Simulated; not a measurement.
## Structures of Al₃Cu₂: which is lowest?

Plane-wave DFT with scalar-relativistic PAW potentials, cutoff 420 eV, Γ-centred meshes chosen by cell and gap, Gaussian smearing with energies taken to zero width. Every cell was relaxed (cell and atoms) in a run of its own, within the symmetry of its start. Functional: PBE.

Relaxed structures (starts from databases or built by putting these elements on another compound's sites):
A. P-3m1, 5 atoms in the computed cell, a = 4.143 Å, c = 5.040 Å; sites (symmetry × multiplicity) Al -3m. × 1 + 3m. × 2, Cu 3m. × 2; start: database
B. R-3m, 5 atoms in the computed cell, a = 2.834 Å, c = 31.000 Å; sites (symmetry × multiplicity) Al -3m × 3 + 3m × 6, Cu 3m × 6; start: built

Rank them by energy. Could pressure change the order?

```csv
structure,group,E − E(lowest) (meV/atom),V (Å³/atom),gap on mesh (eV)
A,P-3m1,0.0,14.98,0.00
B,R-3m,61,14.37,0.00
```

A is lowest, 61 meV/atom under B. B is denser by 0.61 Å³/atom, so pressure favours it: ΔE/ΔV, with ΔE in eV and 1 eV/Å³ = 160.2 GPa, gives about 16 GPa for equal enthalpy if both cells were rigid; at such pressures compression changes ΔV much, so this is a scale only. Other structures may lie lower than all of these, and vibrations aren't counted.

Time and hardware: of two timed runs behind this (PBE cell relaxation; inputs of 5 atoms), the shorter needed 40 s of wall time and the longer 4.5 min, on 1 to 2 threads of Arm Neoverse V1 or Intel Xeon Platinum 8375C (Ice Lake). The hosts were shared with other jobs. The program was a development build.
